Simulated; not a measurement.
Settings compared: Ta₃Sn

The input file (plane waves):

```yaml
crystal:
  lattice:
    - [5.270449, 0.0, 0.0]
    - [0.0, 5.270449, 0.0]
    - [0.0, 0.0, 5.270449]
  atoms:
    - { symbol: Sn, position: [0.0, 0.0, 0.0] }
    - { symbol: Sn, position: [0.5, 0.5, 0.5] }
    - { symbol: Ta, position: [0.25, 0.0, 0.5] }
    - { symbol: Ta, position: [0.5, 0.75, 0.0] }
    - { symbol: Ta, position: [0.75, 0.0, 0.5] }
    - { symbol: Ta, position: [0.5, 0.25, 0.0] }
    - { symbol: Ta, position: [0.0, 0.5, 0.75] }
    - { symbol: Ta, position: [0.0, 0.5, 0.25] }
  symmetry: { tolerance: 0.0003 }
kpoints:
  mp_grid: { grid: [4, 4, 4], shift: [0, 0, 0] }
magnetization:
  spin_polarized: false
scf:
  occupations: { method: fermi_dirac }
hamiltonian:
  pseudopotentials: { kind: paw }
  xc: pbe
basis:
  ecutwfc: 420
output:
  forces: true
  stress: true
  eigenvalues: true
```

The command:

```bash
dft run input.yaml --threads 1 --pin off --max-ram 2560MiB --backend cpu --events-out ev --progress --plain --runs-dir out
```

Origin of the cell: a database entry, scaled a little.

The smearing width isn't typed, so it takes its default of 0.1 eV.

Output of this run (shortened):

```
Pseudopotentials: kind: paw
Pseudopotential: Sn, paw, valence charge 14, recommended cutoff 420 eV (normal), Sn.paw
Pseudopotential: Ta, paw, valence charge 13, recommended cutoff 420 eV (normal), Ta.paw
Functional definition: PBE
  exchange = pbe_x(kappa = kappa, mu = beta*pi^2/3)
  correlation = pbe_c(beta = beta)
Crystal: 8 atoms, lattice volume = 146.401 Å³
Basis set: ecut = 420 eV, 2897 PW (Γ), exchange–correlation on 72×72×72 points (8 copies of the dense FFT grid, shifted against one another)
Bands: 64, of which v1, the nominal top of the filled ones, is band 53 counted from 1 (52 counted from 0)
Symmetry: 48 space group operations
Space group: Pm-3n (ITA 223), of the structure as read, at distance tolerance 1.6e-3 Å
k-points: 10 of 64
[… 4 lines left out …]
Initial density: superposition of atomic densities (neutral atoms: chi_scale 0, normalization atom), corrected by the library's trained network
Functional: x = pbe(κ = 0.804, μ = 0.219515), c = pbe(β = 0.066725)
SCF iter   1: F=—  HF=-71642.337660 eV  Δρ=5.87e-3  dr2=5.78e-2  defer=3
SCF iter   2: F=—  HF=-71642.325430 eV  Δρ=3.50e-3  dr2=2.12e-2  defer=1
SCF iter   3: F=—  HF=-71642.318156 eV  Δρ=3.64e-4  dr2=1.36e-4  defer=1
SCF iter   4: F=—  HF=-71642.318155 eV  Δρ=8.42e-5  dr2=1.24e-5  defer=1
SCF iter   5: F=—  HF=-71642.318300 eV  Δρ=1.94e-5  dr2=6.81e-7  defer=1
SCF iter   6: F=-71642.318300 eV  HF=-71642.318300 eV  Δρ=6.60e-6  dr2=7.53e-8
SCF 1 converged in 6 iterations: F = -71642.318300 eV  dr2 = 7.53e-8
SCF converged after 6 iterations
Free energy (F): -71642.318300 eV
Harris-Foulkes:  -71642.318300 eV  (|F-HF|=5.21e-8)
Internal energy: -71642.052399 eV  (E = F + TS)
E sigma→0 (E₀):  -71642.185349 eV
Entropy (-TS):   -0.265901 eV (-33.238 meV/atom)
Fermi energy:    18.217187 eV
--- Per-component energies (eV) ---
  E_band       = -634.307182
  E_kinetic    = 2581.647740
  E_local      = -4473.276748  (includes V_loc(G=0)·N_el)
  E_nonlocal   = 26.376314
  E_hartree    = 2028.383000
  E_xc         = -2078.271213
  E_vxc        = -1420.800060  (∫ρ·V_xc dr)
  E_paw        = -58662.911853  (= ΣΔE_a)
  E_vpaw       = -1405.031578  (= ΣTr[D̂ρ^β])
  E_aug_tail   = 0.000779  (compensation charges beyond the density's cutoff)
  E_ewald      = -11064.000417
  E_smearing   = -0.265901  (= −TS)
  Σ components = -71642.318300   (vs F -71642.318300, Δ=0.00e0)
--- Forces (eV/Å), atoms counted from 1 ---
  atom   1  Sn     0.000000     0.000000     0.000000
  atom   2  Sn     0.000000    -0.000000    -0.000000
  atom   3  Ta     0.000000    -0.000000     0.000000
  atom   4  Ta     0.000000     0.000000     0.000000
  atom   5  Ta     0.000000     0.000000     0.000000
  atom   6  Ta    -0.000000    -0.000000     0.000000
  atom   7  Ta    -0.000000     0.000000     0.000000
  atom   8  Ta     0.000000     0.000000    -0.000000
  max |Σ_I F_I| component: 7.23e-19 eV/Å
--- Stress (GPa, compression-positive) ---
        5.256493       0.000000       0.000000
        0.000000       5.256493       0.000000
        0.000000       0.000000       5.256493
  P = ⅓ Tr σ = 5.2565 GPa (52.565 kbar)
```

The same input was run again with these changes:

1. `hamiltonian.pseudopotentials` { kind: paw } → { kind: nc }
2. `kpoints.mp_grid.grid` [4, 4, 4] → [6, 6, 6]
3. `scf.convergence.dr2_threshold` default → 1.0e-06; `crystal.symmetry` { tolerance: 0.0003 } → { detect: false }; `hamiltonian.xc` pbe → pbesol
4. `basis.ecutrho_ratio` default → 4; `scf.occupations.method` fermi_dirac → methfessel_paxton; `scf.occupations.width` default → 0.05

```tsv
run	end	SCF iterations	P (GPa)	max force component (eV/Å)	moment (μB)	ΔE(σ→0) (meV/atom)
base	converged	6	5.26	0.000	–	0
1	converged	13	-26.49	0.000	–	–
2	converged	6	5.39	0.000	–	1.45
3	converged	6	-1.23	0.000	–	–
4	converged	6	5.48	0.000	–	4.19
```

Energies are compared only where functional, datasets, charge and starting cell are the same.

Caveats of the base run: no moments, though an odd count or open d shells may carry them; no spin-orbit coupling, though heavy elements are present.

Run 1: the cutoff lies below the datasets' advice.
Run 3: the SCF threshold is loose for forces.

The base run ran for 5.5 s on 1 thread of Arm Neoverse V1 (shared host), peak memory 0.41 GiB, from the program's own first density.
